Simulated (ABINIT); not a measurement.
# PIr2 (Fm-3m) in ABINIT: notebook

Aim: see how the results for PIr2 move with the level of theory and the settings. Levels: rPW86PBE, revPBE+D3(BJ), LDA. Tasks: band structure, equation of state.

Program: ABINIT 10.8.3 (patched build). These are calculated values, not measurements. Logs are shortened: lines on timing, memory, paths and dates and some standing lists are left out, and cuts for length are marked. The log counts tension as positive stress, the text compression.

**1. The crystal as given**

The structure is cubic, space group Fm-3m (No. 225). Conventional cell: a = 5.535 Å, b = 5.535 Å, c = 5.535 Å, α = 90.00°, β = 90.00°, γ = 90.00°. Around Ir (site symmetry -43m) lie 4 P at 2.40 Å. P (site symmetry m-3m) is surrounded by 8 Ir at 2.40 Å.

**2. Band structure, rPW86PBE**

The input, run.abi:

```
# Datasets: ground state, then fixed potential
ndtset 2

# Pseudopotentials
pp_dirpath "./"
pseudos "Ir.GGA_PBE-JTH.xml, P.GGA_PBE-JTH.xml"

# Structure
acell 3.9138360339 3.9138360339 3.9138360339 Angstrom
rprim
     0.0000000000     0.7071067812     0.7071067812
     0.7071067812     0.0000000000     0.7071067812
     0.7071067812     0.7071067812     0.0000000000
ntypat 2
znucl 77 15
natom 3
typat 1 1 2
xred
     0.7500000000     0.7500000000     0.7500000000
     0.2500000000     0.2500000000     0.2500000000
     0.0000000000     0.0000000000     0.0000000000

# Plane-wave basis
ecut 20.0
pawecutdg 40.0

# Exchange and correlation
ixc -144130

# Bands and occupations
occopt 3
tsmear 0.00183747

# SCF cycle
nstep 100

# Output
iomode 3
prtwf 0
prteig 0
prtebands 0
enunit 1
prtden1 1

# Dataset 1
kptopt1 1
ngkpt1 8 8 8
nshiftk1 1
shiftk1 0.0 0.0 0.0
nband1 22
tolvrs1 1.0e-9

# Dataset 2: bands along G-X-W-K-G-L-U-W-L-K
iscf2 -2
getden2 1
nband2 28
nbdbuf2 4
tolwfr2 1.0e-11
kptopt2 -9
ndivsm2 8
prteig2 1
kptbounds2
     0.0000000000     0.0000000000     0.0000000000
     0.5000000000     0.0000000000     0.5000000000
     0.5000000000     0.2500000000     0.7500000000
     0.3750000000     0.3750000000     0.7500000000
     0.0000000000     0.0000000000     0.0000000000
     0.5000000000     0.5000000000     0.5000000000
     0.6250000000     0.2500000000     0.6250000000
     0.5000000000     0.2500000000     0.7500000000
     0.5000000000     0.5000000000     0.5000000000
     0.3750000000     0.3750000000     0.7500000000
```

Potentials or basis: JTH PAW PBE v2.0.

The run is started by

```sh
$ abinit run.abi > log 2>&1
```

run.abo:

```text
.Version 10.8.3 of ABINIT
 DATASET    1 : space group Fm -3 m (#225); Bravais cF (face-center cubic)
================================================================================
 Values of the parameters that define the memory need for DATASET  1.
     intxc =       0    ionmov =       0      iscf =      17    lmnmax =      18
     lnmax =       6     mgfft =      30  mpssoang =       3    mqgrid =    3001
     natom =       3  nloc_mem =       2    nspden =       1   nspinor =       1
    nsppol =       1      nsym =      48    n1xccc =       1    ntypat =       2
    occopt =       3   xclevel =       2
       mpw =        1243          nfft =       27000          nkpt =          29
 PAW method is used; the additional fine FFT grid is defined by:
   mgfftf=        45    nfftf =     91125
================================================================================
================================================================================

 DATASET    2 : space group Fm -3 m (#225); Bravais cF (face-center cubic)
================================================================================
 Values of the parameters that define the memory need for DATASET  2.
     intxc =       0    ionmov =       0      iscf =      -2    lmnmax =      18
     lnmax =       6     mgfft =      30  mpssoang =       3    mqgrid =    3001
     natom =       3  nloc_mem =       2    nspden =       1   nspinor =       1
    nsppol =       1      nsym =      48    n1xccc =       1    ntypat =       2
    occopt =       3   xclevel =       2
       mpw =        1243          nfft =       27000          nkpt =         139
 PAW method is used; the additional fine FFT grid is defined by:
   mgfftf=        45    nfftf =     91125
================================================================================
================================================================================

--------------------------------------------------------------------------------
------------- Echo of variables that govern the present computation ------------
--------------------------------------------------------------------------------
 -outvars: echo values of preprocessed input variables --------
            acell      7.3960782058E+00  7.3960782058E+00  7.3960782058E+00 Bohr
              amu      1.92220000E+02  3.09737620E+01
             ecut      2.00000000E+01 Hartree
           enunit           1
           getden1          0
           getden2          1
             iscf1         17
             iscf2         -2
                       outvar_i_n : Printing only first  50 k-points.
              ixc     -144130
           jdtset        1    2
                       outvar_i_n : Printing only first  50 k-points.
           kptopt1          1
           kptopt2         -9
         kptrlatt        8    0    0      0    8    0      0    0    8
          kptrlen1     5.91686256E+01
          kptrlen2     3.00000000E+01
            natom           3
            nband1         22
            nband2         28
           nbdbuf1          0
           nbdbuf2          4
           ndtset           2
           ndivsm1          0
           ndivsm2          8
            ngfft          30      30      30
          ngfftdg          45      45      45
             nkpt1         29
             nkpt2        139
            nstep         100
             nsym          48
           ntypat           2
           occopt           3
        pawecutdg      4.00000000E+01 Hartree
         pawxcdev           0
        prtebands           0
           prteig1          0
           prteig2          1
            prtwf           0
            rprim      0.0000000000E+00  7.0710678120E-01  7.0710678120E-01
                       7.0710678120E-01  0.0000000000E+00  7.0710678120E-01
                       7.0710678120E-01  7.0710678120E-01  0.0000000000E+00
           shiftk1     0.00000000E+00  0.00000000E+00  0.00000000E+00
           shiftk2     5.00000000E-01  5.00000000E-01  5.00000000E-01
          spgroup         225
           tolvrs1     1.00000000E-09
[... 261 lines left out ...]
  5.29E-12  3.76E-12  4.24E-12  5.63E-12  5.66E-12  9.48E-12  3.32E-12  4.47E-12
  2.27E-12  4.67E-12  2.13E-12  8.02E-12  9.00E-12  5.04E-12  5.74E-12  9.82E-12
  1.71E-06  5.93E-07  3.33E-06  1.70E-04
 -1.3012E+00 -1.3012E+00 -1.3012E+00 -1.2909E+00 -1.2909E+00 -1.2909E+00
 -2.5239E-02  2.2918E-01  2.2918E-01  2.2918E-01  2.9191E-01  2.9191E-01
  4.8914E-01  4.8914E-01  4.8914E-01  5.2582E-01  5.7047E-01  5.7047E-01
  6.6992E-01  6.6992E-01  6.6992E-01  6.9417E-01  6.9417E-01  6.9417E-01
  8.1597E-01  8.1957E-01  9.4830E-01  1.0014E+00
 Non-SCF case, kpt    2 (  0.02174  0.00000  0.02174), residuals and eigenvalues=
[... 1365 lines left out ...]
  4.6223E-02  2.1110E-01  2.6112E-01  3.0019E-01  3.3084E-01  3.4605E-01
  3.7134E-01  4.1894E-01  4.2710E-01  4.3651E-01  4.6417E-01  4.7373E-01
  5.7984E-01  5.8665E-01  7.0438E-01  8.0847E-01  8.1385E-01  8.2474E-01
  8.3749E-01  8.4041E-01  8.9795E-01  9.5253E-01
 Non-SCF case, kpt  139 (  0.37500  0.37500  0.75000), residuals and eigenvalues=
  5.19E-12  5.68E-12  5.06E-12  7.70E-12  5.92E-12  6.10E-12  7.90E-12  9.47E-12
  6.41E-12  5.76E-12  7.04E-12  8.52E-12  4.82E-12  2.21E-12  9.01E-12  7.35E-12
  8.30E-12  5.40E-12  3.64E-12  5.85E-12  4.35E-12  5.25E-12  9.70E-12  5.55E-12
  5.24E-12  7.70E-12  4.39E-12  1.84E-10
 -1.3039E+00 -1.3011E+00 -1.3010E+00 -1.2915E+00 -1.2914E+00 -1.2889E+00
  4.6721E-02  2.0716E-01  2.6440E-01  3.0275E-01  3.3013E-01  3.4320E-01
  3.7078E-01  4.1877E-01  4.2922E-01  4.3780E-01  4.6287E-01  4.7745E-01
  5.7887E-01  5.8394E-01  7.0630E-01  8.0584E-01  8.1264E-01  8.2348E-01
  8.3746E-01  8.3959E-01  9.0537E-01  9.5468E-01

--- !ResultsGS
iteration_state: {dtset: 2, }
comment   : Summary of ground state results
lattice_vectors:
- [  0.0000000,   5.2298171,   5.2298171, ]
- [  5.2298171,   0.0000000,   5.2298171, ]
- [  5.2298171,   5.2298171,   0.0000000, ]
lattice_lengths: [   7.39608,    7.39608,    7.39608, ]
lattice_angles: [ 60.000,  60.000,  60.000, ] # degrees, (23, 13, 12)
lattice_volume:   2.8608131E+02
convergence: {deltae:  0.000E+00, res2:  0.000E+00, residm:  9.998E-12, diffor:  0.000E+00, }
etotal    :  -1.60690439E+02
entropy   :   0.00000000E+00
fermie    :   5.10630522E-01
cartesian_stress_tensor: null
pressure_GPa: null
xred      :
- [  7.5000E-01,   7.5000E-01,   7.5000E-01, Ir]
- [  2.5000E-01,   2.5000E-01,   2.5000E-01, Ir]
- [  0.0000E+00,   0.0000E+00,   0.0000E+00,  P]
cartesian_forces: null
force_length_stats: {min: null, max: null, mean: null, }
...

 Integrated electronic density in atomic spheres:
 ------------------------------------------------
 Atom  Sphere_radius  Integrated_density
    1        2.51066         13.76450314
    2        2.51066         13.76450314
    3        1.60765          1.55697172

================================================================================

 ----iterations are completed or convergence reached----

 Mean square residual over all n,k,spin=   56.812E-13; max=  99.977E-13
 reduced coordinates (array xred) for    3 atoms
       0.750000000000      0.750000000000      0.750000000000
       0.250000000000      0.250000000000      0.250000000000
       0.000000000000      0.000000000000      0.000000000000

 cartesian coordinates (angstrom) at end:
    1      4.15125000011340     4.15125000011340     4.15125000011340
    2      1.38375000003780     1.38375000003780     1.38375000003780
    3      0.00000000000000     0.00000000000000     0.00000000000000
 length scales=  7.396078205780  7.396078205780  7.396078205780 bohr
              =  3.913836033900  3.913836033900  3.913836033900 angstroms
 Eigenvalues (   eV  ) for nkpt= 139  k points:
 kpt#   1, nband= 28, wtk=  1.00000, kpt=  0.0000  0.0000  0.0000 (reduced coord)
 -35.40679  -35.40679  -35.40679  -35.12608  -35.12608  -35.12608   -0.68678    6.23623
   6.23623    6.23623    7.94318    7.94318   13.31023   13.31023   13.31023   14.30836
  15.52336   15.52336   18.22945   18.22945   18.22945   18.88945   18.88945   18.88945
  22.20363   22.30170   25.80451   27.24916
 kpt#   2, nband= 28, wtk=  1.00000, kpt=  0.0217  0.0000  0.0217 (reduced coord)
 -35.40698  -35.40698  -35.40522  -35.12782  -35.12593  -35.12593   -0.67866    6.22609
   6.24500    6.24500    7.94675    7.95380   13.29037   13.29037   13.30987   14.32903
  15.44872   15.52266   18.19337   18.19337   18.20610   18.91888   18.93288   18.93288
  22.20766   22.30174   25.86666   27.17964
 kpt#   3, nband= 28, wtk=  1.00000, kpt=  0.0435  0.0000  0.0435 (reduced coord)
 -35.40756  -35.40756  -35.40055  -35.13303  -35.12548  -35.12548   -0.65441    6.19623
   6.27127    6.27127    7.95740    7.98535   13.23220   13.23220   13.30815   14.39035
  15.23929   15.52056   18.09807   18.09807   18.13742   18.99591   19.04952   19.04952
  22.21882   22.30188   26.05099   27.02099
 kpt#   4, nband= 28, wtk=  1.00000, kpt=  0.0652  0.0000  0.0652 (reduced coord)
 -35.40850  -35.40850  -35.39285  -35.14160  -35.12476  -35.12476   -0.61435    6.14822
[... 664 lines left out ...]
 -35.47179  -35.39219  -35.38766  -35.15817  -35.15430  -35.07935    1.23475    5.85216
   7.03031    8.08967    9.03989    9.50012   10.09736   11.41241   11.46802   11.93297
  12.66542   12.78789   15.81670   16.06742   19.10802   21.95834   22.21856   22.49420
  22.71745   22.94776   24.32114   25.83260
 kpt# 138, nband= 28, wtk=  1.00000, kpt=  0.3839  0.3839  0.7321 (reduced coord)
 -35.47700  -35.39895  -35.39484  -35.15072  -35.14721  -35.07468    1.25780    5.74420
   7.10531    8.16849    9.00267    9.41652   10.10458   11.39992   11.62196   11.87814
  12.63082   12.89098   15.77826   15.96357   19.16712   21.99967   22.14590   22.44230
  22.78920   22.86885   24.43435   25.91974
 kpt# 139, nband= 28, wtk=  1.00000, kpt=  0.3750  0.3750  0.7500 (reduced coord)
 -35.47991  -35.40513  -35.40145  -35.14382  -35.14066  -35.07230    1.27133    5.63716
   7.19476    8.23833    8.98327    9.33892   10.08948   11.39524   11.67955   11.91322
  12.59531   12.99211   15.75176   15.88971   19.21929   21.92806   22.11298   22.40804
  22.78856   22.84649   24.63627   25.97812

== END DATASET(S) ==============================================================
================================================================================

 -outvars: echo values of variables after computation  --------
            acell      7.3960782058E+00  7.3960782058E+00  7.3960782058E+00 Bohr
           etotal1    -1.6069043851E+02
            fcart1     0.0000000000E+00  2.1452672209E-30 -5.3631680523E-30
                       4.8268512471E-30 -2.6815840261E-30 -5.3631680523E-31
                      -4.8268512471E-30  5.3631680523E-31  5.8994848575E-30
            rprim      0.0000000000E+00  7.0710678120E-01  7.0710678120E-01
                       7.0710678120E-01  0.0000000000E+00  7.0710678120E-01
                       7.0710678120E-01  7.0710678120E-01  0.0000000000E+00
           strten1    -6.5837308542E-04 -6.5837308542E-04 -6.5837308542E-04
                       0.0000000000E+00  0.0000000000E+00  0.0000000000E+00
           xangst      4.1512500001E+00  4.1512500001E+00  4.1512500001E+00
                       1.3837500000E+00  1.3837500000E+00  1.3837500000E+00
                       0.0000000000E+00  0.0000000000E+00  0.0000000000E+00
             xred      7.5000000000E-01  7.5000000000E-01  7.5000000000E-01
                       2.5000000000E-01  2.5000000000E-01  2.5000000000E-01
                       0.0000000000E+00  0.0000000000E+00  0.0000000000E+00
 Calculation completed.
```

Wall time 2.6 min (1 thread of Arm Neoverse V1, shared host); peak memory 0.18 GiB.

What came out:

```yaml
Free_energy: -4372.6096 eV
Pressure: 19.4 GPa
Band_gap_on_the_k_mesh: none (metal or under the smearing width)
Valence_electrons_inside_the_program's_atomic_spheres: Ir 13.76; P 1.56
```

Levels at the corners of the path, in eV from the Fermi level:
| point | band 15 | band 16 | band 17 | band 18 | band 19 | band 20 | band 21 | band 22 |
| --- | --- | --- | --- | --- | --- | --- | --- | --- |
| Γ | -0.58 | 0.41 | 1.63 | 1.63 | 4.33 | 4.33 | 4.33 | 4.99 |
| X | -2.49 | -0.88 | -0.88 | -0.10 | 1.48 | 1.71 | 5.37 | 6.56 |
| W | -2.58 | -1.82 | -1.41 | -1.05 | 1.81 | 1.81 | 7.22 | 7.22 |
| K | -2.22 | -1.98 | -1.30 | -0.90 | 1.86 | 1.99 | 5.32 | 8.03 |
| Γ | -0.58 | 0.41 | 1.63 | 1.63 | 4.33 | 4.33 | 4.33 | 4.99 |
| L | -2.85 | -2.63 | -2.63 | -2.54 | 3.69 | 4.35 | 4.35 | 8.16 |
| U | -2.22 | -1.98 | -1.30 | -0.90 | 1.86 | 1.99 | 5.32 | 8.03 |
| W | -2.58 | -1.82 | -1.41 | -1.05 | 1.81 | 1.81 | 7.22 | 7.22 |
| L | -2.85 | -2.63 | -2.63 | -2.54 | 3.69 | 4.35 | 4.35 | 8.16 |
| K | -2.22 | -1.98 | -1.30 | -0.90 | 1.86 | 1.99 | 5.32 | 8.03 |

Caveat: so large a pressure means that the cell lies far from this level's equilibrium, or that cutoff or potentials fall short; the potentials were made for another functional, which shifts forces and pressure; spin-orbit coupling is left out, which moves the levels of the heavy elements.

[end of part 1 of 2]
